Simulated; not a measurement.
## LiMg: how the smearing width on a coarse mesh moves the results

Level of theory: DFT PBE, scalar-relativistic, plane waves, PAW.

```
Li Mg
1.0
     3.41533    0.00000    0.00000
     0.00000    3.41533    0.00000
     0.00000    0.00000    3.41533
Li Mg
1 1
Direct
  0.00000 0.00000 0.00000
  0.50000 0.50000 0.50000
```

| Property | Result |
| --- | --- |
| plane-wave cutoff | 420 eV |
| Γ-centred k-mesh | 6×6×6 |
| spin treatment | unpolarised |

The atoms stay fixed while the smearing width on a coarse mesh is varied. ΔE is the energy extrapolated to zero smearing, less that of the reference run (12×12×12 Γ-centred mesh, Gaussian smearing 0.1 eV). The cell isn't necessarily relaxed at this level. Pressure is positive in compression.

```tsv
rule, width (eV)	ΔE (meV/atom)	ΔF, free energy (meV/atom)	P (GPa)
Gaussian 0.01	27.2	28.1	0.46
Gaussian 0.05	27.2	27.8	0.46
Gaussian 0.1	27.5	26.6	0.47
Gaussian 0.2	27.4	21.0	0.49
Gaussian 0.4	24.3	1.74	0.56
```

Run times: 5 timed runs behind this (PBE single point; inputs of 2 atoms) needed 0.43 s of wall time each, on 2 threads (processor not recorded). The program was a development build.
